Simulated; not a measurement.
SiC (Moissanite 3C) under changes of volume

One of the cells (10.346 Å³/atom); the others are scaled copies at fixed shape and fractional positions:

```xyz
2
Lattice="0.0000 2.1790 2.1790 2.1790 0.0000 2.1790 2.1790 2.1790 0.0000" Properties=species:S:1:pos:R:3 pbc="T T T"
Si    0.0000    0.0000    0.0000
C     3.2685    3.2685    3.2685
```

```yaml
Program: an electronic-structure code
Functional: B3LYP
Potentials_or_basis: built-in PAW
Cutoff: "420 eV (not typed: the program's choice for these potentials)"
k_mesh: 5 × 5 × 5
Occupations: fermi-dirac, width 0.05 eV
Spin: no spin polarisation
```

```tsv
volume (Å³/atom)	energy over the lowest point (meV/atom)	pressure (GPa)	gap on the mesh (eV)
9.725	?	?	?
9.932	20.21	12.8	3.48
10.139	7.06	7.5	3.48
10.346	0.60	2.7	3.47
10.553	0.00	-1.7	3.47
10.760	4.85	-5.6	3.46
10.967	14.40	-9.2	3.46
```

Question: What does the run at 9.725 Å³/atom give?

Answer: Energy over the lowest point 40.39 meV/atom; pressure 18.6 GPa; gap on the mesh 3.48 eV.

Worked out: A Birch-Murnaghan fit of order 3 (a polynomial in V^(-2/3)) to the other rows has its minimum at 10.47 Å³/atom with B0 = V·E''(V) = 218 GPa and B' = 4.5. It gives 40.77 meV/atom at 9.725 Å³/atom, against the run's 40.39, and -dE/dV = 19.0 GPa, against 18.6. A straight line through the other rows of the gap, of slope -0.231 eV per unit of ln V, extrapolates to 3.49 eV, against the run's 3.48.

Energies are extrapolated to zero smearing.

Caveats: all runs use coarse meshes; odd divisions of the mesh miss points on the zone boundary, where band edges often lie, so the gap on the mesh can be too wide; the PAW data sets come from PBE, with cores solved anew for the run's functional, which leaves a small shift of forces and pressure; the thresholds are loose for stress.

A mesh can miss the band edges.

Run times: 7 timed runs behind this (B3LYP single point; inputs of 2 atoms) took 2.8 to 3.8 s of wall time each (median 3.1 s), on 2 threads of Intel Xeon Platinum 8488C (Sapphire Rapids). Launch command: `dft run input.yaml --threads 2 --pin off --max-ram 5632MiB --backend cpu --events-out ev --progress --plain --runs-dir out`. The hosts were shared with other jobs. The program was a development build.
